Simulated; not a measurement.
# CdTe: a sublattice displacement scan

This session takes CdTe and sets out to measure how stiffly every Cd atom is held.

The COD entry's cell or inner coordinates are ideal or old and differ from later refinements, so a difference from it is no clean test against experiment.

Method: DFT PBE, scalar-relativistic, plane waves, PAW.

## Step 1: The structure to begin with

It takes space group F-43m (No. 216, cubic). Conventional cell: a = 6.410 Å, b = 6.410 Å, c = 6.410 Å, α = 90.00°, β = 90.00°, γ = 90.00°. Around Cd (site symmetry -43m) lie 4 Te at 2.78 Å. Te (site symmetry -43m) has 4 Cd at 2.78 Å in its first shell of neighbours.

Coordinates:

```cif
data_structure
_symmetry_space_group_name_H-M 'P 1'
_symmetry_Int_Tables_number 1
_cell_length_a 4.5326
_cell_length_b 4.5326
_cell_length_c 4.5326
_cell_angle_alpha 60.000
_cell_angle_beta 60.000
_cell_angle_gamma 60.000
_cell_volume 65.84
loop_
_atom_site_label
_atom_site_type_symbol
_atom_site_fract_x
_atom_site_fract_y
_atom_site_fract_z
_atom_site_occupancy
Cd1 Cd 0.00000 0.00000 0.00000 1
Te1 Te 0.75000 0.75000 0.75000 1
```

No relaxation comes first: the listed cell is the starting point.

## Step 2: Zero of energy

The reference gives a free energy of -15235.2587 eV, pressure 4.24 GPa, largest force 0.000 eV/Å and gap on the mesh 0.87 eV. It was computed beforehand with the settings of the runs below.

## Step 3: The scan: a sublattice displacement scan

Every Cd atom is moved by x along the Cartesian unit vector (0.707, 0.707, 0.000); the cell and all other atoms stay fixed. Forces below are components along that vector, summed over the moved atoms.

## Step 4: Point x = -0.500 Å

input.yaml

```yaml
crystal:
  lattice:
    - [0.0, 3.205, 3.205]
    - [3.205, 0.0, 3.205]
    - [3.205, 3.205, 0.0]
  atoms:
    - { symbol: Cd, position: [0.0, 0.0, -0.1103130704] }
    - { symbol: Te, position: [0.75, 0.75, 0.75] }
basis:
  ecutwfc: 420
kpoints:
  mp_grid: { grid: [8, 8, 8] }
hamiltonian:
  xc: pbe
scf:
  occupations: { method: gaussian, width: 0.05 }
output:
  forces: true
  stress: true
  eigenvalues: true
```

On the command line:

```bash
$ dft run input.yaml --threads 1 --pin off --max-ram 2560MiB --backend cpu --events-out ev --progress --plain --runs-dir out
```

What it wrote, cut to the lines that bear on the results:

```text
Warning: RAYON_NUM_THREADS=1 ignored (pool sized by the plan → 1); use --threads N
[...]
Pseudopotentials: kind: paw
Pseudopotential: Cd, paw, valence charge 20, recommended cutoff 420 eV (normal), Cd.paw
Pseudopotential: Te, paw, valence charge 16, recommended cutoff 420 eV (normal), Te.paw
Functional definition: PBE
[...]
Crystal: 2 atoms, lattice volume = 65.844 Å³
Basis set: ecut = 420 eV, 1243 PW (Γ), exchange–correlation on 64×64×64 points (8 copies of the dense FFT grid, shifted against one another)
Bands: 22, of which v1, the nominal top of the filled ones, is band 18 counted from 1 (17 counted from 0)
Symmetry: 2 space group operations
Space group: Cm (ITA 8), of the structure as read, at distance tolerance 4.0e-5 Å
k-points: 150 of 512 (time reversal used)
[...]
SCF iter   1: F=—  HF=-15234.508675 eV  |F-HF|=—  |Δ(HF+E_count)|=         —  Δρ=1.49e-3  dr2=2.94e-3  ethr=1.77e-3  ⟨swp⟩=6.1  Hψ=16134  notcnv=0
[...]
SCF iter   6: F=-15234.508329 eV  HF=-15234.508329 eV  |F-HF|=5.47e-8  |Δ(HF+E_count)|=   9.11e-7  Δρ=6.65e-6  dr2=2.25e-8  ethr=2.78e-10  ⟨swp⟩=7.1  Hψ=14913  notcnv=0
[...]
SCF converged after 6 iterations
Free energy (F): -15234.508329 eV
[...]
E sigma→0 (E₀):  -15234.508329 eV
Fermi energy:    8.494296 eV
[...]
--- Forces (eV/Å), atoms counted from 1 ---
  atom   1  Cd     2.39250930     2.39250930     2.45320928
  atom   2  Te    -2.39251212    -2.39251212    -2.45320015
[...]
--- Stress (GPa, compression-positive) ---
        7.577226       5.216383       8.617012
        5.216383       7.577226       8.617012
        8.617012       8.617012      11.744175
  P = ⅓ Tr σ = 8.9662 GPa (89.662 kbar)
--- Band table (eV; the first three rows and the last of 150) ---
  k-point 0: bands = ["-94.5580", "-55.6897", "-55.5936", "-55.5914", "-28.2492", "-28.2110", "-28.1595", "-28.0972", "-28.0954", "-3.7731", "-0.8726", "-0.8265", "-0.5719", "-0.3969", "-0.3924", "7.3606", "8.0081", "8.0823", "8.9063", "12.3825", "12.7590", "13.3054"]
[...]
```

Wall time 8.3 s (1 thread of Intel Xeon 6975P-C (Granite Rapids), shared host); peak memory 0.55 GiB.

## Step 5: x = 0.375 Å

Changes to input.yaml since step 4:

```diff
@@ -6,3 +6,3 @@
   atoms:
-    - { symbol: Cd, position: [0.0, 0.0, -0.1103130704] }
+    - { symbol: Cd, position: [0.0, 0.0, 0.0827348028] }
     - { symbol: Te, position: [0.75, 0.75, 0.75] }
```

On the command line:

```bash
$ dft run input.yaml --threads 1 --pin off --max-ram 2560MiB --backend cpu --events-out ev --progress --plain --runs-dir out
```

What it wrote, cut to the lines that bear on the results:

```text
Warning: RAYON_NUM_THREADS=1 ignored (pool sized by the plan → 1); use --threads N
[...]
Pseudopotentials: kind: paw
Pseudopotential: Cd, paw, valence charge 20, recommended cutoff 420 eV (normal), Cd.paw
Pseudopotential: Te, paw, valence charge 16, recommended cutoff 420 eV (normal), Te.paw
Functional definition: PBE
[...]
Crystal: 2 atoms, lattice volume = 65.844 Å³
Basis set: ecut = 420 eV, 1243 PW (Γ), exchange–correlation on 64×64×64 points (8 copies of the dense FFT grid, shifted against one another)
Bands: 22, of which v1, the nominal top of the filled ones, is band 18 counted from 1 (17 counted from 0)
Symmetry: 2 space group operations
Space group: Cm (ITA 8), of the structure as read, at distance tolerance 4.0e-5 Å
k-points: 150 of 512 (time reversal used)
[...]
SCF iter   1: F=—  HF=-15234.860800 eV  |F-HF|=—  |Δ(HF+E_count)|=         —  Δρ=1.41e-3  dr2=2.84e-3  ethr=1.77e-3  ⟨swp⟩=6.1  Hψ=15855  notcnv=0
[...]
SCF iter   6: F=-15234.860302 eV  HF=-15234.860302 eV  |F-HF|=4.37e-8  |Δ(HF+E_count)|=   7.65e-7  Δρ=5.74e-6  dr2=1.82e-8  ethr=2.78e-10  ⟨swp⟩=6.7  Hψ=14701  notcnv=0
[...]
SCF converged after 6 iterations
Free energy (F): -15234.860302 eV
[...]
E sigma→0 (E₀):  -15234.860302 eV
Fermi energy:    8.460490 eV
[...]
--- Forces (eV/Å), atoms counted from 1 ---
  atom   1  Cd    -1.61816108    -1.61816108     1.31319259
  atom   2  Te     1.61815851     1.61815851    -1.31318218
[...]
--- Stress (GPa, compression-positive) ---
        6.137692       3.029535      -5.836573
        3.029535       6.137692      -5.836573
       -5.836573      -5.836573       8.127620
  P = ⅓ Tr σ = 6.8010 GPa (68.010 kbar)
--- Band table (eV; the first three rows and the last of 150) ---
  k-point 0: bands = ["-94.4296", "-55.5311", "-55.4764", "-55.4759", "-28.2160", "-28.1921", "-28.1513", "-28.1083", "-28.1069", "-3.6186", "-0.7471", "-0.6638", "-0.4547", "-0.3190", "-0.2985", "7.5204", "8.0238", "8.0403", "8.8807", "12.4437", "12.5970", "13.0514"]
[...]
```

Wall time 8.1 s (1 thread of Intel Xeon 6975P-C (Granite Rapids), shared host); peak memory 0.54 GiB.

## Step 6: Point x = -0.250 Å

Changes to input.yaml since step 5:

```diff
@@ -6,3 +6,3 @@
   atoms:
-    - { symbol: Cd, position: [0.0, 0.0, 0.0827348028] }
+    - { symbol: Cd, position: [0.0, 0.0, -0.0551565352] }
     - { symbol: Te, position: [0.75, 0.75, 0.75] }
```

On the command line:

```bash
$ dft run input.yaml --threads 1 --pin off --max-ram 2560MiB --backend cpu --events-out ev --progress --plain --runs-dir out
```

What it wrote, cut to the lines that bear on the results:

```text
[...]
SCF converged after 6 iterations
Free energy (F): -15235.089248 eV
[...]
E sigma→0 (E₀):  -15235.089248 eV
Fermi energy:    8.447214 eV
[...]
--- Forces (eV/Å), atoms counted from 1 ---
  atom   1  Cd     0.99318453     0.99318453     0.56308712
  atom   2  Te    -0.99317208    -0.99317208    -0.56307797
[...]
--- Stress (GPa, compression-positive) ---
        5.087851       1.377633       3.593290
        1.377633       5.087851       3.593290
        3.593290       3.593290       5.862254
  P = ⅓ Tr σ = 5.3460 GPa (53.460 kbar)
--- Band table (eV; the first three rows and the last of 150) ---
  k-point 0: bands = ["-94.3361", "-55.4178", "-55.3917", "-55.3901", "-28.1927", "-28.1785", "-28.1495", "-28.1228", "-28.1224", "-3.5119", "-0.6310", "-0.5483", "-0.4081", "-0.2434", "-0.2289", "7.6796", "7.9778", "8.0450", "8.8495", "12.4924", "12.5031", "12.8295"]
[...]
```

Run time: 8 s. Hardware: 1 thread of Intel Xeon 6975P-C (Granite Rapids), shared host; peak memory 0.54 GiB.

## Step 7: x = 0.125 Å

Changes to input.yaml since step 6:

```diff
@@ -6,3 +6,3 @@
   atoms:
-    - { symbol: Cd, position: [0.0, 0.0, -0.0551565352] }
+    - { symbol: Cd, position: [0.0, 0.0, 0.0275782676] }
     - { symbol: Te, position: [0.75, 0.75, 0.75] }
```

On the command line:

```bash
$ dft run input.yaml --threads 1 --pin off --max-ram 2560MiB --backend cpu --events-out ev --progress --plain --runs-dir out
```

What it wrote, cut to the lines that bear on the results:

```text
Warning: RAYON_NUM_THREADS=1 ignored (pool sized by the plan → 1); use --threads N
[...]
Pseudopotentials: kind: paw
Pseudopotential: Cd, paw, valence charge 20, recommended cutoff 420 eV (normal), Cd.paw
Pseudopotential: Te, paw, valence charge 16, recommended cutoff 420 eV (normal), Te.paw
Functional definition: PBE
[...]
Crystal: 2 atoms, lattice volume = 65.844 Å³
Basis set: ecut = 420 eV, 1243 PW (Γ), exchange–correlation on 64×64×64 points (8 copies of the dense FFT grid, shifted against one another)
Bands: 22, of which v1, the nominal top of the filled ones, is band 18 counted from 1 (17 counted from 0)
Symmetry: 2 space group operations
Space group: Cm (ITA 8), of the structure as read, at distance tolerance 4.0e-5 Å
k-points: 150 of 512 (time reversal used)
[...]
SCF iter   1: F=—  HF=-15235.218074 eV  |F-HF|=—  |Δ(HF+E_count)|=         —  Δρ=1.39e-3  dr2=3.05e-3  ethr=1.77e-3  ⟨swp⟩=6.0  Hψ=15732  notcnv=0
[...]
SCF iter   6: F=-15235.217483 eV  HF=-15235.217483 eV  |F-HF|=3.49e-9  |Δ(HF+E_count)|=   5.11e-7  Δρ=3.75e-6  dr2=1.03e-8  ethr=2.78e-10  ⟨swp⟩=6.7  Hψ=14182  notcnv=0
[...]
SCF converged after 6 iterations
Free energy (F): -15235.217483 eV
[...]
E sigma→0 (E₀):  -15235.217483 eV
Fermi energy:    8.417700 eV
[...]
--- Forces (eV/Å), atoms counted from 1 ---
  atom   1  Cd    -0.47060077    -0.47060077     0.13776703
  atom   2  Te     0.47057755     0.47057755    -0.13776229
[...]
--- Stress (GPa, compression-positive) ---
        4.451554       0.349235      -1.707768
        0.349235       4.451554      -1.707768
       -1.707768      -1.707768       4.628908
  P = ⅓ Tr σ = 4.5107 GPa (45.107 kbar)
--- Band table (eV; the first three rows and the last of 150) ---
  k-point 0: bands = ["-94.2792", "-55.3490", "-55.3404", "-55.3380", "-28.1742", "-28.1667", "-28.1504", "-28.1390", "-28.1379", "-3.4501", "-0.5318", "-0.4798", "-0.4137", "-0.1896", "-0.1855", "7.8237", "7.9484", "8.0129", "8.8225", "12.4825", "12.5237", "12.6533"]
[...]
```

Wall time 8 s (1 thread of Intel Xeon 6975P-C (Granite Rapids), shared host); peak memory 0.54 GiB.

## Step 8: At x = 0.438 Å

Changes to input.yaml since step 7:

```diff
@@ -6,3 +6,3 @@
   atoms:
-    - { symbol: Cd, position: [0.0, 0.0, 0.0275782676] }
+    - { symbol: Cd, position: [0.0, 0.0, 0.0965239366] }
     - { symbol: Te, position: [0.75, 0.75, 0.75] }
```

On the command line:

```bash
$ dft run input.yaml --threads 1 --pin off --max-ram 2560MiB --backend cpu --events-out ev --progress --plain --runs-dir out
```

What it wrote, cut to the lines that bear on the results:

```text
Warning: RAYON_NUM_THREADS=1 ignored (pool sized by the plan → 1); use --threads N
[...]
Pseudopotentials: kind: paw
Pseudopotential: Cd, paw, valence charge 20, recommended cutoff 420 eV (normal), Cd.paw
Pseudopotential: Te, paw, valence charge 16, recommended cutoff 420 eV (normal), Te.paw
Functional definition: PBE
[...]
Crystal: 2 atoms, lattice volume = 65.844 Å³
Basis set: ecut = 420 eV, 1243 PW (Γ), exchange–correlation on 64×64×64 points (8 copies of the dense FFT grid, shifted against one another)
Bands: 22, of which v1, the nominal top of the filled ones, is band 18 counted from 1 (17 counted from 0)
Symmetry: 2 space group operations
Space group: Cm (ITA 8), of the structure as read, at distance tolerance 4.0e-5 Å
k-points: 150 of 512 (time reversal used)
[...]
SCF iter   1: F=—  HF=-15234.701859 eV  |F-HF|=—  |Δ(HF+E_count)|=         —  Δρ=1.45e-3  dr2=2.91e-3  ethr=1.77e-3  ⟨swp⟩=6.1  Hψ=15876  notcnv=0
[...]
SCF iter   6: F=-15234.701407 eV  HF=-15234.701407 eV  |F-HF|=7.00e-8  |Δ(HF+E_count)|=   1.22e-6  Δρ=7.79e-6  dr2=3.63e-8  ethr=2.78e-10  ⟨swp⟩=7.1  Hψ=15082  notcnv=0
[...]
SCF converged after 6 iterations
Free energy (F): -15234.701407 eV
[...]
E sigma→0 (E₀):  -15234.701407 eV
Fermi energy:    8.473214 eV
[...]
--- Forces (eV/Å), atoms counted from 1 ---
  atom   1  Cd    -1.98394257    -1.98394257     1.82923585
  atom   2  Te     1.98393450     1.98393450    -1.82921757
[...]
--- Stress (GPa, compression-positive) ---
        6.811051       4.062895      -7.148744
        4.062895       6.811051      -7.148744
       -7.148744      -7.148744       9.741870
  P = ⅓ Tr σ = 7.7880 GPa (77.880 kbar)
--- Band table (eV; the first three rows and the last of 150) ---
  k-point 0: bands = ["-94.4896", "-55.6047", "-55.5314", "-55.5300", "-28.2310", "-28.2005", "-28.1542", "-28.1021", "-28.1004", "-3.6897", "-0.8091", "-0.7393", "-0.5043", "-0.3580", "-0.3425", "7.4398", "8.0271", "8.0518", "8.8946", "12.4143", "12.6700", "13.1753"]
[...]
```

Wall time 8.1 s (1 thread of Intel Xeon 6975P-C (Granite Rapids), shared host); peak memory 0.54 GiB.

## Step 9: At x = 0.312 Å

Changes to input.yaml since step 8:

```diff
@@ -6,3 +6,3 @@
   atoms:
-    - { symbol: Cd, position: [0.0, 0.0, 0.0965239366] }
+    - { symbol: Cd, position: [0.0, 0.0, 0.068945669] }
     - { symbol: Te, position: [0.75, 0.75, 0.75] }
```

On the command line:

```bash
$ dft run input.yaml --threads 1 --pin off --max-ram 2560MiB --backend cpu --events-out ev --progress --plain --runs-dir out
```

What it wrote, cut to the lines that bear on the results:

```text
[...]
SCF converged after 6 iterations
Free energy (F): -15234.988564 eV
[...]
E sigma→0 (E₀):  -15234.988564 eV
Fermi energy:    8.455968 eV
[...]
--- Forces (eV/Å), atoms counted from 1 ---
  atom   1  Cd    -1.28983341    -1.28983341     0.89416207
  atom   2  Te     1.28982631     1.28982631    -0.89415175
[...]
--- Stress (GPa, compression-positive) ---
        5.562142       2.130439      -4.658905
        2.130439       5.562142      -4.658905
       -4.658905      -4.658905       6.849099
  P = ⅓ Tr σ = 5.9911 GPa (59.911 kbar)
--- Band table (eV; the first three rows and the last of 150) ---
  k-point 0: bands = ["-94.3784", "-55.4688", "-55.4298", "-55.4292", "-28.2035", "-28.1849", "-28.1499", "-28.1153", "-28.1143", "-3.5594", "-0.6875", "-0.6002", "-0.4235", "-0.2800", "-0.2606", "7.6010", "7.9989", "8.0467", "8.8653", "12.4700", "12.5411", "12.9356"]
[...]
```

Wall time 8.2 s (1 thread of Intel Xeon 6975P-C (Granite Rapids), shared host); peak memory 0.54 GiB.

## Step 10: Point x = 0.188 Å

Changes to input.yaml since step 9:

```diff
@@ -6,3 +6,3 @@
   atoms:
-    - { symbol: Cd, position: [0.0, 0.0, 0.068945669] }
+    - { symbol: Cd, position: [0.0, 0.0, 0.0413674014] }
     - { symbol: Te, position: [0.75, 0.75, 0.75] }
```

On the command line:

```bash
$ dft run input.yaml --threads 1 --pin off --max-ram 2560MiB --backend cpu --events-out ev --progress --plain --runs-dir out
```

What it wrote, cut to the lines that bear on the results:

```text
[...]
SCF converged after 6 iterations
Free energy (F): -15235.164890 eV
[...]
E sigma→0 (E₀):  -15235.164890 eV
Fermi energy:    8.434351 eV
[...]
--- Forces (eV/Å), atoms counted from 1 ---
  atom   1  Cd    -0.72218620    -0.72218620     0.31277378
  atom   2  Te     0.72216712     0.72216712    -0.31276646
[...]
--- Stress (GPa, compression-positive) ---
        4.717157       0.781212      -2.617107
        0.781212       4.717157      -2.617107
       -2.617107      -2.617107       5.131381
  P = ⅓ Tr σ = 4.8552 GPa (48.552 kbar)
--- Band table (eV; the first three rows and the last of 150) ---
  k-point 0: bands = ["-94.3030", "-55.3779", "-55.3619", "-55.3596", "-28.1830", "-28.1725", "-28.1498", "-28.1307", "-28.1305", "-3.4756", "-0.5788", "-0.5083", "-0.4056", "-0.2126", "-0.2038", "7.7544", "7.9608", "8.0341", "8.8346", "12.4836", "12.5105", "12.7349"]
[...]
```

Run time: 8 s. Hardware: 1 thread of Intel Xeon 6975P-C (Granite Rapids), shared host; peak memory 0.55 GiB.

## Step 11: At x = 0.062 Å

Changes to input.yaml since step 10:

```diff
@@ -6,3 +6,3 @@
   atoms:
-    - { symbol: Cd, position: [0.0, 0.0, 0.0413674014] }
+    - { symbol: Cd, position: [0.0, 0.0, 0.0137891338] }
     - { symbol: Te, position: [0.75, 0.75, 0.75] }
```

On the command line:

```bash
$ dft run input.yaml --threads 1 --pin off --max-ram 2560MiB --backend cpu --events-out ev --progress --plain --runs-dir out
```

What it wrote, cut to the lines that bear on the results:

```text
Warning: RAYON_NUM_THREADS=1 ignored (pool sized by the plan → 1); use --threads N
[...]
Pseudopotentials: kind: paw
Pseudopotential: Cd, paw, valence charge 20, recommended cutoff 420 eV (normal), Cd.paw
Pseudopotential: Te, paw, valence charge 16, recommended cutoff 420 eV (normal), Te.paw
Functional definition: PBE
[...]
Crystal: 2 atoms, lattice volume = 65.844 Å³
Basis set: ecut = 420 eV, 1243 PW (Γ), exchange–correlation on 64×64×64 points (8 copies of the dense FFT grid, shifted against one another)
Bands: 22, of which v1, the nominal top of the filled ones, is band 18 counted from 1 (17 counted from 0)
Symmetry: 2 space group operations
Space group: Cm (ITA 8), of the structure as read, at distance tolerance 4.0e-5 Å
k-points: 150 of 512 (time reversal used)
[...]
SCF iter   1: F=—  HF=-15235.249070 eV  |F-HF|=—  |Δ(HF+E_count)|=         —  Δρ=1.40e-3  dr2=3.12e-3  ethr=1.77e-3  ⟨swp⟩=6.0  Hψ=15717  notcnv=0
[...]
SCF iter   6: F=-15235.248462 eV  HF=-15235.248462 eV  |F-HF|=2.11e-10  |Δ(HF+E_count)|=   5.15e-7  Δρ=3.09e-6  dr2=5.93e-9  ethr=2.78e-10  ⟨swp⟩=6.7  Hψ=13955  notcnv=0
[...]
SCF converged after 6 iterations
Free energy (F): -15235.248462 eV
[...]
E sigma→0 (E₀):  -15235.248462 eV
Fermi energy:    8.397731 eV
[...]
--- Forces (eV/Å), atoms counted from 1 ---
  atom   1  Cd    -0.23203355    -0.23203355     0.03425661
  atom   2  Te     0.23201776     0.23201776    -0.03425524
[...]
--- Stress (GPa, compression-positive) ---
        4.291903       0.087617      -0.842821
        0.087617       4.291903      -0.842821
       -0.842821      -0.842821       4.335235
  P = ⅓ Tr σ = 4.3063 GPa (43.063 kbar)
--- Band table (eV; the first three rows and the last of 150) ---
  k-point 0: bands = ["-94.2649", "-55.3308", "-55.3275", "-55.3257", "-28.1657", "-28.1611", "-28.1520", "-28.1461", "-28.1446", "-3.4349", "-0.4910", "-0.4629", "-0.4312", "-0.1754", "-0.1744", "7.8855", "7.9409", "7.9810", "8.8144", "12.4997", "12.5318", "12.5861"]
[...]
```

Wall time 7.8 s (1 thread of Intel Xeon 6975P-C (Granite Rapids), shared host); peak memory 0.55 GiB.

## Step 12: All points together

The scan, with free energies counted from the undisturbed cell:

| x (Å) | ΔE (meV/cell) | force on the moved atoms (eV/Å) | pressure (GPa) | gap on the mesh (eV) |
| --- | --- | --- | --- | --- |
| -0.500 | 750.4 | 3.384 | 9.0 | 0.82 |
| -0.250 | 169.4 | 1.405 | 5.3 | 0.80 |
| 0.000 | 0.0 | 0.000 | 4.2 | 0.87 |
| 0.062 | 10.2 | -0.328 | 4.3 | 0.83 |
| 0.125 | 41.2 | -0.666 | 4.5 | 0.81 |
| 0.188 | 93.8 | -1.021 | 4.9 | 0.80 |
| 0.312 | 270.1 | -1.824 | 6.0 | 0.82 |
| 0.375 | 398.4 | -2.288 | 6.8 | 0.84 |
| 0.438 | 557.3 | -2.806 | 7.8 | 0.84 |

Not run, since symmetry makes them alike: 0.500 repeats -0.500, -0.375 repeats 0.375, 0.250 repeats -0.250, -0.125 repeats 0.125. Energy, pressure and gap are the same there.

## Step 13: Results

```
                                                        quantity       value
force constant along x, from the points at -0.250, 0 and 0.062 Å  5.32 eV/Å²
```

Near the site the force constant is 5.32 eV/Å². The step of 0.25 Å is wide, so anharmonic terms mix in. The undisturbed cell stays the lowest of the sampled points. The gap on the mesh stays between 0.80 and 0.87 eV. Spin-orbit coupling is left out, which matters for the bands of Te.
